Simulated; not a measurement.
MgF2 (P4_2/mnm) under several functionals

Plane-wave DFT with scalar-relativistic PAW potentials. The same structure was relaxed (cell and atoms, symmetry kept) in separate runs at each level. No spin polarisation.

Question: How do the levels PBE, PBE+D3(BJ), PBEsol compare?

Answer:
| level | cutoff (eV) | k mesh | V (Å³/atom) | a (Å) | c (Å) | gap (eV) |
| --- | --- | --- | --- | --- | --- | --- |
| PBEsol | 420 | 6×6×8 | 10.985 | 4.639 | 3.063 | 6.89 |
| PBE+D3(BJ) | 420 | 6×6×8 | 11.127 | 4.659 | 3.076 | 6.98 |
| PBE | 420 | 6×6×8 | 11.378 | 4.698 | 3.093 | 6.83 |

The usual order of volumes, PBEsol < PBE, holds here (10.985, 11.378 Å³/atom). As a rule PBEsol, built on the gradient expansion of slowly varying densities, lies between LDA and PBE; PBE's stronger gradient term for exchange weakens bonds. Adding D3 to PBE changes the volume by -2.2 %; the term is attractive, so it pulls cells in. In ionic crystals its C6 for cations, set by coordination number and not by charge, is often too large, so it can pull in too far. Each gap belongs to its own cell, so it mixes the functional's effect with that of the volume; gaps are the least found on the k mesh or on a band path.

Wall-clock times with 6 atoms in the input: PBE+D3(BJ) cell relaxation, 56 s; PBEsol cell relaxation, 57 s; PBE cell relaxation, 66 s. They ran on one thread (processor not recorded). This isn't a like-for-like benchmark. The program was a development build.
